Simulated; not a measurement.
**Property card for W3N4**

All numbers below come from DFT PBE, scalar-relativistic, plane waves, PAW.

Plane waves to 420 eV, a k mesh through Γ of 8×8×8 on the computed 7-atom cell and Gaussian smearing (0.10 eV); no spin polarisation.

The structure is relaxed at this level of theory with its symmetry kept. Whether it is the stable form of this composition wasn't checked.

```yaml
crystal:
  lattice:
    - [4.21614, 0.00000, 0.00000]
    - [0.00000, 4.21614, 0.00000]
    - [0.00000, 0.00000, 4.21614]
  atoms:
    - { symbol: W, position: [0.50000, 0.50000, 0.00000] }
    - { symbol: W, position: [0.00000, 0.50000, 0.50000] }
    - { symbol: W, position: [0.50000, 0.00000, 0.50000] }
    - { symbol: N, position: [0.50000, 0.50000, 0.50000] }
    - { symbol: N, position: [0.50000, 0.00000, 0.00000] }
    - { symbol: N, position: [0.00000, 0.50000, 0.00000] }
    - { symbol: N, position: [0.00000, 0.00000, 0.50000] }
```

| Item | Value |
| --- | --- |
| Space group | Pm-3m (No. 221) |
| Volume per atom | 10.71 Å³ |
| Formation energy from the elements' standard states (uncorrected) | -0.035 eV/atom |
| Kohn–Sham band gap | none (metal) |
| Density of states at the Fermi level | 3.18 states/eV per cell |
| Löwdin character within 0.5 eV of the Fermi level | W 5d 78 %, N 2p 18 % |
| Bulk modulus | 345 GPa |
| Its pressure derivative | 4.5 |
| Bader charges (e) | W (3 in the cell) 1.98, N (1 in the cell) -1.72, N (3 in the cell) -1.40 |

Spin-orbit coupling is left out, which matters for the bands of heavy elements.

Timing: 11 of the runs behind this took 2.4 to 38 s of wall time each (median 3.2 s), on 1 to 2 threads of Arm Neoverse V2 or Intel Xeon Platinum 8259CL (Skylake/Cascade Lake), where recorded. Of these: PBE single point (8 runs), 2.4 to 38 s each on 2 threads; PBE cell relaxation, 14 s on 2 threads. The times give a sense of scale, and aren't a controlled comparison. Some hosts were shared with other jobs. The program was a development build.
